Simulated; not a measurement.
What does this script print? It uses the Python package of the program (0.2.0).

The script, `defect.py`:
```python
# -*- coding: utf-8 -*-
"""Point defect (substitution) in ZrB2."""

import dft as az
from ase import Atoms
import numpy as np

atoms = Atoms(
    ["Zr", "B", "B"],
    scaled_positions=[
        (0.0, 0.0, 0.0),
        (1 / 3, 2 / 3, 0.5),
        (2 / 3, 1 / 3, 0.5),
    ],
    cell=[
        (3.17, 0.0, 0.0),
        (-1.585, 2.74530053, 0.0),
        (0.0, 0.0, 3.533),
    ],
    pbc=True,
)
cell = az.Crystal.from_ase(atoms)
host = cell.supercell(2, 2, 1)
defective = host.substitution("Ga", at=(2 / 3, 1 / 3, 0.5), replaces="B")

def with_settings(structure):
    return (
        structure.calculation()
        .functional("pbe")
        .pseudopotentials("paw")
        .kpoints(3, 3, 4)
        .occupations(az.OccupationsMethod.GAUSSIAN, width=0.1)
        .band_table()
    )


perfect = with_settings(host).run(threads=1, pin="off").report
model = with_settings(defective).forces()
out = model.run(threads=1, pin="off")
rep = out.report

n_host, n_defect = len(perfect["lattice"]["sites"]), len(rep["lattice"]["sites"])
print(f"perfect cell: {n_host} atoms, F = {perfect['free_energy_ev']:.4f} eV")
print(f"defect cell:  {n_defect} atoms, F = {rep['free_energy_ev']:.4f} eV")
# chemical potentials are still to be added to this difference
print(f"difference {rep['free_energy_ev'] - perfect['free_energy_ev']:.4f} eV (no chemical potentials)")

pull = np.linalg.norm(rep["forces_ev_ang"], axis=1)
for atom in np.argsort(-pull)[:5]:
    print(f"force on {out.lattice.sites[atom].symbol}{atom}: {pull[atom]:.3f} eV/A")
```

`python defect.py` gives:
```text
DeckWarning: basis.ecutwfc = 420 eV, auto-derived from the records' recommended cutoffs: set by Zr (normal level)
perfect cell: 12 atoms, F = -17994.6982 eV
defect cell:  12 atoms, F = -21617.1738 eV
difference -3622.4756 eV (no chemical potentials)
force on B1: 4.944 eV/A
force on B7: 4.944 eV/A
force on B4: 4.944 eV/A
force on Zr0: 2.790 eV/A
force on Zr9: 2.790 eV/A
```
(Warnings from the package without file and line.)

Caveats:
- Total energies depend on the potentials; only differences at equal settings carry meaning. A total without «per atom» is that of the cell as typed.
- Spin is left out of this run.
- For a metal this k-point mesh is coarse: on a finer one energies can move by several to tens of meV an atom and pressures by half a GPa or more, differences at one mesh by less.
- The atoms stand at ideal sites; relaxing them can change energy and levels by an eV or more.
- The difference holds no chemical potentials.
- Errors of mesh and smearing per atom add up over the supercell, so the energy can be off by tenths of an eV.
- The starting cell is as deposited in a crystallographic database; the results hold for this polymorph, which needn't be the stable one.
- The supercell is small, so the defect meets its images and the energies aren't those of an isolated defect; a partly filled defect level may also lower its energy by spin or distortion. For a charged cell the difference holds no correction, alignment or term for the electrons' reservoir.
- Wall time of the script: 9.7 s on 1 thread of Arm Neoverse V1, with other jobs on the host, peak memory 0.43 GiB.
